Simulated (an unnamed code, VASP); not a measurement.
# Zn35CuHO36 (Cu-H pair in ZnO) in two plane-wave programs, part 2 of 2

Wanted: the spread between two codes on one cell, functional and k mesh. The cell is taken from a series of runs on this material, whose earlier steps may have relaxed, scaled, displaced or heated it; both programs get it as it stands.

VASP 6.6.1 and the unnamed code.

So far. Step 2 (VASP: single point, r2SCAN): The run ends at a pressure of 1.43 GPa, with forces up to 2.0 eV/Å.

### Step 3. The unnamed code: single point, r2SCAN

Level of this step: the unnamed code beside VASP: Kohn-Sham DFT, plane waves, r2SCAN (unnamed code).

The unnamed code runs on its default PAW (the set named soft_2) files.

The same cell, functional, mesh and smearing now go to the unnamed code.

input.yaml reads:

```yaml
crystal:
  lattice:
    - [9.70585879, 0.0, 0.0]
    - [-4.85292939, 8.40552028, 0.0]
    - [0.0, 0.0, 10.42205779]
  atoms:
    - { symbol: Zn, position: [0.109847316, 0.222471649, 0.249688706] }
    - { symbol: Zn, position: [0.218935676, 0.109840658, -0.001583435] }
    - { symbol: O, position: [0.217507865, 0.108357104, 0.188226049] }
    - { symbol: O, position: [0.110392803, 0.222727577, 0.439601484] }
    - { symbol: Zn, position: [0.109295366, 0.22403047, 0.750228844] }
    - { symbol: Zn, position: [0.209773514, 0.104937869, 0.502636326] }
    - { symbol: O, position: [0.220106778, 0.11157178, 0.690245864] }
    - { symbol: O, position: [0.109914944, 0.222796179, 0.939717929] }
    - { symbol: Zn, position: [0.11048421, 0.554458494, 0.25132445] }
    - { symbol: Zn, position: [0.220794718, 0.444401579, 0.002464569] }
    - { symbol: O, position: [0.222661504, 0.444333479, 0.191364253] }
    - { symbol: O, position: [0.112312587, 0.55368648, 0.440673819] }
    - { symbol: Zn, position: [0.109710882, 0.556800253, 0.749708384] }
    - { symbol: Zn, position: [0.22920997, 0.446241263, 0.499688031] }
    - { symbol: O, position: [0.218643596, 0.444723478, 0.689761728] }
    - { symbol: O, position: [0.110841859, 0.555691222, 0.939458905] }
    - { symbol: Zn, position: [0.108899677, 0.886449583, 0.249106495] }
    - { symbol: Zn, position: [0.221864318, 0.777028841, 0.000439408] }
    - { symbol: O, position: [0.221553776, 0.776774551, 0.190108791] }
    - { symbol: O, position: [0.113099282, 0.888283176, 0.438915486] }
    - { symbol: Zn, position: [0.1112802, 0.889200306, 0.750477732] }
    - { symbol: Zn, position: [0.2225885, 0.775232424, 0.499317884] }
    - { symbol: O, position: [0.221896086, 0.778849656, 0.689243873] }
    - { symbol: O, position: [0.110846533, 0.88805645, 0.939523676] }
    - { symbol: Zn, position: [0.441691015, 0.218701144, 0.234785766] }
    - { symbol: Zn, position: [0.555698329, 0.109577903, -0.001508725] }
    - { symbol: O, position: [0.55534276, 0.10778452, 0.188587668] }
    - { symbol: O, position: [0.431254089, 0.200004606, 0.429944529] }
    - { symbol: Zn, position: [0.441126261, 0.220753259, 0.751587841] }
    - { symbol: Zn, position: [0.559425897, 0.104706176, 0.501807828] }
    - { symbol: O, position: [0.553955692, 0.112575277, 0.689591049] }
    - { symbol: O, position: [0.442362938, 0.219688551, 0.941965386] }
    - { symbol: Zn, position: [0.44555957, 0.55296238, 0.254949687] }
    - { symbol: Zn, position: [0.553679795, 0.44502929, -0.004686797] }
    - { symbol: O, position: [0.55320976, 0.441591823, 0.185993551] }
    - { symbol: O, position: [0.44776596, 0.552574133, 0.441553962] }
    - { symbol: Zn, position: [0.437657272, 0.560183314, 0.753126164] }
    - { symbol: Cu, position: [0.623909616, 0.508340455, 0.541501022] }
    - { symbol: O, position: [0.547745729, 0.445321996, 0.708855557] }
    - { symbol: O, position: [0.441864144, 0.557082428, 0.942489855] }
    - { symbol: Zn, position: [0.44352944, 0.885764613, 0.250247087] }
    - { symbol: Zn, position: [0.555494286, 0.778169716, 0.002049751] }
    - { symbol: O, position: [0.555218961, 0.775675215, 0.191070985] }
    - { symbol: O, position: [0.445034749, 0.886440742, 0.439980157] }
    - { symbol: Zn, position: [0.443302963, 0.889812138, 0.750057433] }
    - { symbol: Zn, position: [0.555730746, 0.772155254, 0.499001486] }
    - { symbol: O, position: [0.55476126, 0.780345363, 0.689629304] }
    - { symbol: O, position: [0.44357393, 0.887956641, 0.939521962] }
    - { symbol: Zn, position: [0.777284363, 0.222925987, 0.249056947] }
    - { symbol: Zn, position: [0.887920412, 0.111071593, -0.000121588] }
    - { symbol: O, position: [0.887892547, 0.111358402, 0.189502264] }
    - { symbol: O, position: [0.777197342, 0.22404508, 0.439097981] }
    - { symbol: Zn, position: [0.777083324, 0.224092172, 0.749489297] }
    - { symbol: Zn, position: [0.888759899, 0.113764167, 0.4997526] }
    - { symbol: O, position: [0.887453612, 0.112456237, 0.68940329] }
    - { symbol: O, position: [0.777234778, 0.222327671, 0.938889628] }
    - { symbol: Zn, position: [0.775252875, 0.555122184, 0.242917725] }
    - { symbol: Zn, position: [0.88934911, 0.444154891, -0.00043043] }
    - { symbol: O, position: [0.889244712, 0.443949233, 0.188587061] }
    - { symbol: O, position: [0.793725872, 0.566216739, 0.428692591] }
    - { symbol: Zn, position: [0.779436136, 0.558131103, 0.753300401] }
    - { symbol: Zn, position: [0.88978138, 0.446373889, 0.499623579] }
    - { symbol: O, position: [0.888065966, 0.445848981, 0.6900178] }
    - { symbol: O, position: [0.778519694, 0.556365616, 0.942009172] }
    - { symbol: Zn, position: [0.777228784, 0.889274269, 0.250106117] }
    - { symbol: Zn, position: [0.888687113, 0.779485709, -0.001053649] }
    - { symbol: O, position: [0.888302192, 0.779412603, 0.187786529] }
    - { symbol: O, position: [0.779433168, 0.892402174, 0.439820069] }
    - { symbol: Zn, position: [0.776359428, 0.890160792, 0.749412331] }
    - { symbol: Zn, position: [0.892224925, 0.783054856, 0.499587989] }
    - { symbol: O, position: [0.89010095, 0.781036744, 0.690561123] }
    - { symbol: O, position: [0.776678764, 0.889472725, 0.93918663] }
    - { symbol: H, position: [0.489437445, 0.321409348, 0.458532546] }
basis:
  ecutwfc: 500
  xc_grid: 2
hamiltonian:
  xc: r2scan
kpoints:
  mp_grid: { grid: [1, 1, 1], shift: [0.25, 0.25, 0.25] }
scf:
  occupations: { method: fermi_dirac, width: 0.01 }
  max_iter: 120
output:
  forces: true
checkpoint:
  read: "../relax.run"
```

Run with:

```console
dft run input.yaml --threads 8 --pin off --max-ram 14131MiB --backend cpu --events-out ev --progress --plain --runs-dir out
```

Numbers of over 12 decimals in the logs are rounded to 6 here.

What it wrote:

```text
Warning: checkpoint.read: the run can stay near the saved state's solution: 5 site(s) moved relative to the saved geometry (max |Δs| = 8.389e-3 fractional); the SCF starts from the saved state under `checkpoint.density_extrapolation: transplant`, in force with no word given; its orbitals are not used off its sites. A run without `checkpoint.read` takes nothing of the state. A lower free energy from it at the same positions (and U, V and field ramp, if any) shows a solution that this start missed, and an equal or higher one rules none out (checkpoint.read, Limitations, in the input reference)
Engine: dft, x86_64-unknown-linux-gnu
Pseudopotentials: kind: paw
Pseudopotential: Zn, paw, valence charge 12, recommended cutoff 500 eV (meta_gga), Zn.paw
Pseudopotential: O, paw, valence charge 6, recommended cutoff 500 eV (meta_gga), O.paw
Pseudopotential: Cu, paw, valence charge 19, recommended cutoff 500 eV (meta_gga), Cu.paw
Pseudopotential: H, paw, valence charge 1, recommended cutoff 500 eV (meta_gga), H.paw
Functional definition: r2SCAN
  parameter k0 = 0.174
  parameter k1 = 0.065
  parameter a1 = 4.9479
  exchange = r2scan_x(k0 = k0, k1 = k1, a1 = a1)
  correlation = r2scan_c
Crystal: 73 atoms, lattice volume = 850.261 Å³
Basis set: ecut = 500 eV, 21585 PW (Γ), exchange–correlation on 144×144×160 points (8 copies of the dense FFT grid, shifted against one another)
Bands: 401, of which v1, the nominal top of the filled ones, is band 328 counted from 1 (327 counted from 0)
Symmetry: 1 space group operations
Space group: P1 (ITA 1), of the structure as read, at distance tolerance 9.5e-5 Å
k-points: 1
Non-local potential: Zn, projectors of the file, l = 0: 2, l = 1: 2, l = 2: 3, l = 3: 1
Non-local potential: O, projectors of the file, l = 0: 2, l = 1: 2, l = 2: 1
Non-local potential: Cu, projectors of the file, l = 0: 3, l = 1: 2, l = 2: 3, l = 3: 1
Non-local potential: H, projectors of the file, l = 0: 2, l = 1: 1
PAW form: soft (Blöchl's): semilocal exchange-correlation on the pseudo side does not see the compensation charge
PAW frozen core: Zn, regenerated for the run's functional (the file was generated under x = pbe(κ = 0.804, μ = 0.219515), c = pbe(β = 0.066725))
PAW frozen core: O, regenerated for the run's functional (the file was generated under x = pbe(κ = 0.804, μ = 0.219515), c = pbe(β = 0.066725))
PAW frozen core: Cu, regenerated for the run's functional (the file was generated under x = pbe(κ = 0.804, μ = 0.219515), c = pbe(β = 0.066725))
PAW one-centre angular grid: Zn, 590 points (default); XC on 261 of its mesh's 2673 points in the sphere
PAW one-centre angular grid: O, 302 points (default); XC on 160 Gauss nodes
PAW one-centre angular grid: Cu, 590 points (default); XC on 160 Gauss nodes
PAW one-centre angular grid: H, 302 points (default); XC on 160 Gauss nodes
Initial density: read from a saved state, or passed on in memory by an earlier SCF of this step, an earlier step, the calling program or the single point that the run made first, carried with its atoms to this geometry
Initial wavefunctions: pseudopotential atomic-orbital guess
Functional: x = r2scan, c = r2scan; τ floored in thin density (d = 2e-4 eV/Å³)
iter 1 solved again at ethr=5.60e-6 eV; its pass at ethr=3.10e-3 eV (dr2=3.67e-2 eV) is discarded
SCF iter   1: F=—  HF=-143537.166973 eV  |F-HF|=—  |Δ(HF+E_count)|=         —  Δρ=2.66e-3  dr2=3.81e-2  dr2_τ=9.79e-3  ethr=5.60e-6  ⟨swp⟩=5.0  Hψ=2405  notcnv=0
preconditioner: auto → Resta (q_TF=auto, 2.613 Å⁻¹)  ε∞=6.8  [insulator: Δε(μ)=1.574 eV  Ē_g=13.458 eV  σ=0.010 eV  W_gap=1.00  n_scr=242 (ndim 8)  ℏωp=32.4 eV  f_vac=0.038  D(μ)=0.00/eV (n_scr^D=0)  ε∞_Penn≈6.8]
SCF iter   2: F=—  HF=-143537.162903 eV  |F-HF|=—  |Δ(HF+E_count)|=   4.07e-3  Δρ=1.29e-3  dr2=6.85e-3  dr2_τ=8.79e-4  ethr=5.60e-6  ⟨swp⟩=3.0  Hψ=808  notcnv=0
SCF iter   3: F=—  HF=-143537.163211 eV  |F-HF|=—  |Δ(HF+E_count)|=   3.08e-4  Δρ=1.13e-3  dr2=7.35e-3  dr2_τ=1.21e-4  ethr=1.04e-6  ⟨swp⟩=3.0  Hψ=803  notcnv=0
SCF iter   4: F=—  HF=-143537.162161 eV  |F-HF|=—  |Δ(HF+E_count)|=   1.05e-3  Δρ=3.63e-4  dr2=7.85e-4  dr2_τ=5.16e-5  ethr=1.04e-6  ⟨swp⟩=2.0  Hψ=796  notcnv=0  defer=39
SCF iter   5: F=—  HF=-143537.162157 eV  |F-HF|=—  |Δ(HF+E_count)|=   4.35e-6  Δρ=1.05e-4  dr2=1.07e-4  dr2_τ=1.77e-6  ethr=1.20e-7  ⟨swp⟩=2.0  Hψ=662  notcnv=0  defer=33
automatic band count: iteration 5 solves 380 bands in place of 401: the levels show a gap, and the empty bands left out lie too high to hold charge; the band table lists the bands solved (type scf.n_extra_bands for more)
SCF iter   6: F=—  HF=-143537.162111 eV  |F-HF|=—  |Δ(HF+E_count)|=   4.60e-5  Δρ=5.00e-5  dr2=1.72e-5  dr2_τ=4.78e-7  ethr=1.64e-8  ⟨swp⟩=3.0  Hψ=663  notcnv=0  defer=33
SCF iter   7: F=—  HF=-143537.162765 eV  |F-HF|=—  |Δ(HF+E_count)|=   6.55e-4  Δρ=1.83e-5  dr2=2.63e-6  dr2_τ=6.08e-8  ethr=2.63e-9  ⟨swp⟩=2.0  Hψ=662  notcnv=0  defer=33
SCF iter   8: F=—  HF=-143537.162766 eV  |F-HF|=—  |Δ(HF+E_count)|=   7.26e-7  Δρ=1.66e-5  dr2=1.72e-6  dr2_τ=3.55e-8  ethr=4.01e-10  ⟨swp⟩=2.0  Hψ=662  notcnv=0  defer=33
SCF iter   9: F=—  HF=-143537.162766 eV  |F-HF|=—  |Δ(HF+E_count)|=   2.07e-7  Δρ=5.44e-6  dr2=2.05e-7  dr2_τ=3.01e-8  ethr=2.62e-10  ⟨swp⟩=2.0  Hψ=662  notcnv=0  defer=33
SCF iter  10: F=-143537.162766 eV  HF=-143537.162766 eV  |F-HF|=1.16e-9  |Δ(HF+E_count)|=   3.68e-8  Δρ=1.90e-6  dr2=2.24e-8  dr2_τ=7.04e-10  ethr=1.52e-11  ⟨swp⟩=4.0  Hψ=1368  notcnv=0
SCF 1 converged in 10 iterations: F = -143537.162766 eV  dr2 = 2.24e-8
  greatest PAW one-centre occupation: 1.000 electrons in one spin orbital (limit 2), on the Cu atom at site 37 (counted from 0), in its partial waves of l = 0
SCF converged after 10 iterations
Free energy (F): -143537.162766 eV
Harris-Foulkes:  -143537.162766 eV  (|F-HF|=1.16e-9)
Internal energy: -143537.162766 eV  (E = F + TS)
E sigma→0 (E₀):  -143537.162766 eV
Fermi energy:    8.839310 eV
--- Per-component energies (eV) ---
  E_band       = 362.108682
  E_kinetic    = 11216.562502
  E_local      = -76014.791000  (includes V_loc(G=0)·N_el)
  E_nonlocal   = 23947.042268
  E_hartree    = 31542.149877
  E_xc         = -7039.862966
  E_vxc        = -5769.393650  (∫ρ·V_xc dr)
  E_paw        = -72351.027502  (= ΣΔE_a)
  E_vpaw       = -16453.114928  (= ΣTr[D̂ρ^β])
  E_aug_tail   = 0.033147  (compensation charges beyond the density's cutoff)
  E_vtau       = 351.481127  (kinetic-family band-sum trace: ∫τ·v_τ [+ j·A + Jᵃ·Aᵃ] dr)
  E_ewald      = -54829.426456
  E_core_change = -7.842636  (= ΣΔE_core)
  E_smearing   = -0.000000  (= −TS)
  E_closure    = 0.000000  (closes the sum)
  Σ components = -143537.162766   (vs F -143537.162766, Δ=0.00e0)
--- Forces (eV/Å), atoms counted from 1 ---
  atom   1  Zn     0.00817279    -0.00554530     0.00260955
  atom   2  Zn     0.00009956     0.00039350     0.00561858
  atom   3  O     -0.01482549    -0.00645445    -0.01797222
  atom   4  O     -0.01736295     0.00768461    -0.00102108
  atom   5  Zn     0.00408217    -0.00403003    -0.00215060
  atom   6  Zn     0.06313854     0.04480852    -0.02631558
  atom   7  O     -0.00640006    -0.00225061     0.01669832
  atom   8  O     -0.00177694     0.00258956    -0.00249867
  atom   9  Zn     0.00057530     0.00241379    -0.00392422
  atom  10  Zn    -0.00034969    -0.00247442    -0.00096580
  atom  11  O      0.00123757     0.00483912     0.00068257
  atom  12  O     -0.00021083    -0.00199700    -0.00046262
  atom  13  Zn     0.00414549     0.00420382     0.00073706
  atom  14  Zn    -0.00642655    -0.01468470    -0.00183927
  atom  15  O      0.00312203     0.00359023    -0.00291471
  atom  16  O     -0.00119321    -0.00152515    -0.00350845
  atom  17  Zn     0.00597739     0.01157831     0.00171066
  atom  18  Zn     0.00074223     0.00199933     0.00080591
  atom  19  O     -0.00019492    -0.00458090    -0.00352840
  atom  20  O     -0.01645891    -0.02958470     0.00008222
  atom  21  Zn     0.01018790     0.01047088    -0.00053937
  atom  22  Zn     0.00114960     0.01199594    -0.00563130
  atom  23  O     -0.00246773    -0.00466537     0.00063928
  atom  24  O     -0.00265039    -0.00424069    -0.00497975
[...]
atom  66  Zn     0.00103404     0.00275908     0.00068342
  atom  67  O     -0.00287900    -0.00589120     0.00125313
  atom  68  O      0.00539347    -0.01382891     0.00471324
  atom  69  Zn    -0.00584638     0.01085292     0.00466798
  atom  70  Zn     0.02032259     0.03039453    -0.01592897
  atom  71  O     -0.01373044    -0.02552806    -0.01748087
  atom  72  O      0.00142999    -0.00245502    -0.00476739
  atom  73  H      0.07664001    -2.05032662    -0.57857289
  max |Σ_I F_I| component: 1.20e-1 eV/Å
```

Run time: 17 s. Hardware: 8 threads of AMD EPYC 7B13 (Zen 3), shared host; peak memory 2.8 GiB.

Reading the cycles: dr2 is the Hartree energy of the density residual (eV), the measure of convergence; HF is the Harris–Foulkes estimate of the energy, which meets the free energy F at convergence.

### Step 4. Differences

Known differences besides the potentials themselves: VASP keeps PBE cores, the unnamed code makes them for the functional; the data sets hold 656 valence electrons in the unnamed code (on its default PAW (the set named soft_2) files) and 648 in VASP; the cutoff is 500 eV in the unnamed code and 580 eV in VASP (PREC = Accurate, projectors in real space). Total energies have different zeros and are not compared.

Compared:

```tsv
quantity	unnamed code	VASP	difference
gap on the k mesh (eV)	1.625	1.648	-0.023
```

Forces on 7 of the 73 atoms, those with the largest forces and the largest differences (eV/Å; atoms numbered as in POSCAR):

```tsv
atom	unnamed code x, y, z	VASP x, y, z
Zn4	0.063, 0.045, -0.026	0.070, 0.050, -0.046
Zn13	0.000, 0.003, 0.078	0.006, -0.007, 0.090
Zn16	-0.061, 0.036, -0.027	-0.080, 0.046, -0.033
O49	-0.058, 2.022, 0.586	-0.054, 1.962, 0.568
O53	0.005, 0.014, 0.008	0.057, -0.020, 0.016
Cu72	-0.037, -0.063, -0.052	-0.107, -0.077, -0.093
H73	0.077, -2.050, -0.579	0.073, -1.938, -0.552
```

The forces differ by 15 meV/Å r.m.s., which is 7.8 % of the r.m.s. force of 0.195 eV/Å (both taken over all components). A gap on the mesh is an upper bound, since the band edges may lie between its points. VASP's last cycles still show a density residual of 4e-03, so its state may not be settled.

### Step 5. Results

| Item | Value |
| --- | --- |
| r.m.s. force difference (single point, r2SCAN) | 15 meV/Å |

The r.m.s. force difference is 15 meV/Å (single point, r2SCAN), beyond the 12 meV/Å picked in this series as the mark of a large difference. The data sets hold unlike numbers of valence electrons (656 in the unnamed code and 648 in VASP), so part of the differences may come from the potentials. What causes the difference of the single point, r2SCAN pair stays open here. Such differences can come from data sets, numerical settings and the points named under the comparisons, not from the functional's error against experiment.

[Lines on the potential files, build, host, timing and source positions are cut from VASP's logs without a mark.]

[Logs are printed without paths, hosts, clocks, repeated set-up lines and the standing remarks that a program may print on its own settings, such as how far it seeks lower states.]

[Hosts, paths, dates, database ids (printed as entryN), source tags and the programs' standing remarks are cut or masked in the printed files.]

[VASP runs that did not converge can be left out without a line of their own.]
